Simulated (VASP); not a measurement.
Set up this calculation in VASP 6.6.1, as the native input.

| Quantity | Value |
| --- | --- |
| Task | single point |
| Functional | PBEsol |
| Potentials or basis | VASP PAW PBE potentials, release 64 (Ge_d, Sc_sv) |
| Cutoff | 520 eV |
| k mesh | 7 × 7 × 7 |
| Occupations | gaussian, width 0.05 eV |
| Spin | no spin polarisation |
| Further INCAR settings | ALGO = Normal; EDIFF = 1e-06 |

The structure of ScGe lies in POSCAR:

```
ScGe
5.4342
    0.368931106750     -0.929453554911      0.000000000000
    0.368931106750      0.929453554911      0.000000000000
    0.000000000000      0.000000000000      0.694666079644
Ge Sc
2 2
Direct
    0.4104928300      0.5895071700      0.7500000000
    0.5895071700      0.4104928300      0.2500000000
    0.1369907300      0.8630092700      0.7500000000
    0.8630092700      0.1369907300      0.2500000000
```

The cell comes from a database or a generator and needn't be the stable form of this composition.

The input as run:

INCAR

```
SYSTEM = ScGe
PREC = Accurate
ENCUT = 520
EDIFF = 1E-6
ISMEAR = 0
SIGMA = 0.05
LREAL = .False.
LASPH = .True.
NELM = 100
ALGO = Normal
ISIF = 2
LWAVE = .False.
LCHARG = .False.
GGA = PS
```

KPOINTS

```
regular mesh
0
Gamma
  7 7 7
  0 0 0
```

Potentials or basis: VASP PAW PBE potentials, release 64 (Ge_d, Sc_sv).

Launch:

```console
$ cat potpaw_PBE.64/Ge_d/POTCAR potpaw_PBE.64/Sc_sv/POTCAR > POTCAR
$ mpirun -np 1 vasp_std > vasp.out
```

It gave:

```json
{"Pressure": "-2.5 GPa", "Largest force": "0.055 eV/Å", "Band gap on the k mesh": "none (metal or under the smearing width)"}
```

Caveat: the PAW data sets were made with another functional, which shifts forces and pressure a little.

It took 2.4 min on 1 thread of Intel(R) Xeon(R) Platinum 8488C (Sapphire Rapids), on a shared host, peak memory 0.28 GiB.
